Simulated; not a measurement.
PbO (Litharge) under changes of volume

One of the cells (19.940 Å³/atom); the others are scaled copies at fixed shape and fractional positions:

```xyz
4
Lattice="3.9900 0.0000 0.0000 0.0000 3.9900 0.0000 0.0000 0.0000 5.0100" Properties=species:S:1:pos:R:3 pbc="T T T"
Pb    1.9950    0.0000    3.8076
Pb    0.0000    1.9950    1.2024
O     1.9950    1.9950    0.0000
O     0.0000    0.0000    0.0000
```

```yaml
Program: an electronic-structure code
Functional: LDA
Potentials_or_basis: all-electron LAPW, scalar-relativistic
Cutoff: 294 eV (chosen from the basis error)
Basis_error_allowed: 0.002 eV/atom
k_mesh: 7 × 7 × 6
Occupations: fermi-dirac, width 0.05 eV
Spin: no spin polarisation
```

```tsv
volume (Å³/atom)	energy over the lowest point (meV/atom)	pressure (GPa)	gap on the mesh (eV)	largest force (eV/Å)
18.744	?	?	?	?
19.142	0.00	-0.2	1.32	0.063
19.541	2.73	-2.0	1.36	0.341
19.940	9.69	-3.6	1.38	0.599
20.339	20.44	-5.0	1.41	0.838
20.738	34.54	-6.3	1.43	1.058
21.136	51.64	-7.4	1.45	1.263
```

Task: What does the run at 18.744 Å³/atom give?

Result: Energy over the lowest point 2.03 meV/atom; pressure 1.9 GPa; gap on the mesh 1.29 eV; largest force 0.239 eV/Å.

Worked out: A Birch-Murnaghan fit of order 3 (a polynomial in V^(-2/3)) to the other rows has its minimum at 19.10 Å³/atom, just outside them, with B0 = V·E''(V) = 92 GPa and B' = 4.4 at fixed shape and positions, which overstates the stiffness. It gives 1.99 meV/atom at 18.744 Å³/atom, against the run's 2.03, and -dE/dV = 1.8 GPa, against 1.9. A straight line through the other rows of the gap, of slope 1.28 eV per unit of ln V, extrapolates to 1.30 eV, against the run's 1.29.

Energies are extrapolated to zero smearing.

Caveats: spin-orbit coupling is left out, which as a rule narrows the gap of such compounds by several tenths of an eV; an odd mesh through Γ misses points on the zone boundary, where band edges often lie; forces of over 1 eV/Å show positions far from the minimum, so gaps and moduli don't describe the material at rest (some runs).

The runs don't all hold the same shells in valence.

Run times: 7 timed runs behind this (LDA single point; inputs of 4 atoms) took 49 to 57 s of wall time each (median 52 s), on 2 threads of AMD EPYC 7R43 (Zen 3). Launch command: `dft run input.yaml --threads 2 --pin off --max-ram 6144MiB --backend cpu --events-out ev --progress --plain --runs-dir out`. The hosts were shared, so the times are rough. The program was a development build.
